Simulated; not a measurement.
**Be₁₂Pd: Quadrupolar parameters**

The cell is a Materials Project structure (computed, not necessarily an observed phase).

Space group I4/mmm (No. 139); a = 7.2732, c = 4.1822 Å.

| site | Wyckoff | site symmetry | x | y | z |
| --- | --- | --- | --- | --- | --- |
| Be1 | 8f | ..2/m | 0.2500 | 0.2500 | 0.7500 |
| Be5 | 8i | m2m. | 0.0000 | 0.6518 | 0.0000 |
| Be9 | 8j | m2m. | 0.0000 | 0.2255 | 0.5000 |
| Pd | 2a | 4/mmm | 0.0000 | 0.0000 | 0.0000 |

One atom of each set is listed; the run and its k-mesh use a cell of 13 atoms with edges of 5.55, 5.55, 5.55 Å.

Level of theory: DFT, r2SCAN, plane waves and PAW, scalar-relativistic, 500 eV cutoff, Γ-centred 9×9×9 k-points, Fermi–Dirac smearing 0.05 eV.

Conventions: |V_zz| ≥ |V_yy| ≥ |V_xx|, η = (V_xx − V_yy)/V_zz, C_Q = eQV_zz/h.

⁹Be: I = 3/2, Q = 52.88 mb; 105Pd: I = 5/2, Q = 660.0 mb. Quadrupole moments are those of Pyykkö's year-2017 table.

| site | atoms | first shell | V_xx, V_yy, V_zz (10²¹ V/m²) | η | C_Q (MHz) |
| --- | --- | --- | --- | --- | --- |
| Be1 | 4 | 10 Be at 2.09–2.22 Å | -0.18, -0.22, 0.40 | 0.08 | 0.514 |
| Be5 | 4 | 13 Be at 2.21–2.61 Å, 1 Pd at 2.53 Å | 0.045, 0.099, -0.14 | 0.38 | -0.183 |
| Be9 | 4 | 10 Be at 2.11–2.32 Å, 2 Pd at 2.66 Å | 0.002, 0.28, -0.28 | 0.98 | -0.364 |
| Pd | 1 | 20 Be at 2.53–2.78 Å | -0.72, -0.72, 1.45 | 0.00 | 23.1 |

An axis of threefold or higher order runs through Pd, so V_zz lies along it and η is zero.

The run finds no gap above 0.1 eV (a metal, or nearly one), so the gradients can move by 10 % or more with the k-mesh. Without spin–orbit coupling (the program notes it for Pd) the gradients can shift by some per cent, and by up to a factor of two, as the program warns. With these PAW files V_zz is typically within 2 to 3 % of all-electron values, but misses above 10 % occur on Pd. Where η is near 1 the sign of V_zz means little.

The run behind this (13 atoms in its input) took 50 s of wall time on one thread of Arm Neoverse V1. The command was `dft run input.yaml --threads 1 --pin off --max-ram 2560MiB --backend cpu --events-out ev --progress --plain --runs-dir out`. The host was shared, so the time is rough. The program was a development build.
